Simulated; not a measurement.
**Which crystals distort when shaken?**

Calculated with a plane-wave PAW code (scalar-relativistic, PAW set soft_2), not measured. The perfect supercell of each relaxed crystal is shaken by about 0.04 Å and relaxed again at fixed cell, without symmetry. A gain in energy shows that the symmetric structure isn't a minimum at this level of theory; gains under about 1 meV an atom are noise of the supercell's mesh, and no gain tests only distortions that fit this supercell.

| crystal | space group | method | atoms in the supercell | energy gained (meV/atom) | largest move (Å) | notes |
| --- | --- | --- | --- | --- | --- | --- |
| EuTiO3 | 221 | PBE+U (Eu 6 eV, Ti 4 eV) | 20 | 0.1 | 0.08 | a |
| NaLaMgTeO6 | 8 | PBE | 20 | 3.9 | 0.28 | – |
| HfO2 | 14 | PBEsol | 24 | 0.0 | 0.00 | – |
| GdBi2BrO4 | 123 | PBE+U (Gd 6 eV) | 16 | 0.0 | 0.01 | a |
| GdZnPO | 166 | PBE+U (Gd 6 eV) | 24 | 0.0 | 0.00 | a |
| ZnSe | 216 | PBE | 32 | 0.0 | 0.01 | – |
| TePb | 225 | PBE | 32 | 0.0 | 0.02 | – |
| ZnS | 216 | PBEsol | 32 | 0.0 | 0.00 | – |

Notes: a, open f or d shells may hold a state above the lowest.

Question: Which of them gain more than 2 meV an atom?

Answer: NaLaMgTeO6.

Timing: 36 timed runs behind this needed 0.68 s to 3.8 min of wall time each (median 16 s), on 8 threads of Arm Neoverse V1 or Arm Neoverse V2. The hosts were shared with other jobs. The program was a development build.
